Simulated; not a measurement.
# Ti3AlN under compression: one row to predict

It was relaxed at this level from a Materials Project cell.

Theory: DFT PBE, scalar-relativistic, plane waves, PAW. Settings of the last relaxation (5-atom cell): 420 eV, 10×10×10 k points, Gaussian smearing of 0.10 eV, no spin polarisation.

```cif
data_structure
_symmetry_space_group_name_H-M 'Pm-3m'
_symmetry_Int_Tables_number 221
_cell_length_a 4.1267
_cell_length_b 4.1267
_cell_length_c 4.1267
_cell_angle_alpha 90.000
_cell_angle_beta 90.000
_cell_angle_gamma 90.000
_cell_volume 70.27
loop_
_atom_site_label
_atom_site_type_symbol
_atom_site_symmetry_multiplicity
_atom_site_Wyckoff_symbol
_atom_site_fract_x
_atom_site_fract_y
_atom_site_fract_z
_atom_site_occupancy
Ti1 Ti 3 c 0.50000 0.00000 0.50000 1
Al1 Al 1 a 0.00000 0.00000 0.00000 1
N1 N 1 b 0.50000 0.50000 0.50000 1
```

The cell was set to several volumes, with shape and atoms relaxed at each where symmetry leaves them free. Pressure is positive in compression, and energies count from the lowest row. No row has a gap on its mesh.

| row | V (Å³/atom) | P (GPa) | ΔE (meV/atom) |
| --- | --- | --- | --- |
| 1 | 12.368 | 26.90 | 126.8 |
| 2 | 12.790 | ? | ? |
| 3 | 13.212 | 11.38 | 28.3 |
| 4 | 13.633 | 5.26 | 6.7 |
| 5 | 14.055 | 0.01 | 0.0 |
| 6 | 14.477 | -4.49 | 6.1 |
| 7 | 14.898 | -8.34 | 23.2 |
| 8 | 15.460 | -12.63 | 60.4 |

**Question.** Find B = −V·ΔP/ΔV from rows 4 and 6 and from rows 1 and 3, and from the two its slope B′ and its value B0 at zero pressure.

**Answer.** Rows 4 and 6 give −(13.633 + 14.477)/2 × (-4.49 − (5.26))/(14.477 − 13.633) = 162.4 GPa at a mean pressure of 0.38 GPa. Rows 1 and 3 give −(12.368 + 13.212)/2 × (11.38 − (26.90))/(13.212 − 12.368) = 235.2 GPa at a mean pressure of 19.14 GPa. So B′ = (235.2 − 162.4)/(19.14 − (0.38)) = 3.88 and B0 = 162.4 − 3.88 × (0.38) = 160.9 GPa. A third-order Birch–Murnaghan fit to all the energies gives B0 = 161.7 GPa and B′ = 4.1.

**Question.** Estimate the pressure and energy of row 2.

**Answer.** From row 5, V0 = 14.055 × (1 + (0.01)/160.9) = 14.056 Å³/atom. Murnaghan's form P = (B0/B′)·[(V0/V)^B′ − 1] gives (160.9/3.88) × [(14.056/12.790)^3.88 − 1] = 18.34 GPa; the computed pressure is 18.54 GPa, so the estimate is off by -0.20 GPa. The work of compression from row 3, with the mean of the two pressures, gives ΔE = 28.3 + (18.34 + 11.38)/2 × (13.212 − 12.790)/160.2 × 1000 = 67.4 meV/atom (1 eV/Å³ = 160.2 GPa); the computed value is 67.4 meV/atom.

All volumes keep the k mesh of the relaxed cell. A structure relaxed within its symmetry needn't be a true minimum.

Wall-clock times with 5 atoms in the input, where recorded: PBE single point (7 runs), 1.5 to 2.3 s each; PBE cell relaxation, 8.1 s. They ran on one thread of AMD EPYC 9R45 (Zen 5). Launch command: `dft run input.yaml --threads 1 --pin off --max-ram 2560MiB --backend cpu --events-out ev --progress --plain --runs-dir out`. The times give a sense of scale, and aren't a controlled comparison. The hosts were shared, so the times are rough. The program was a development build.
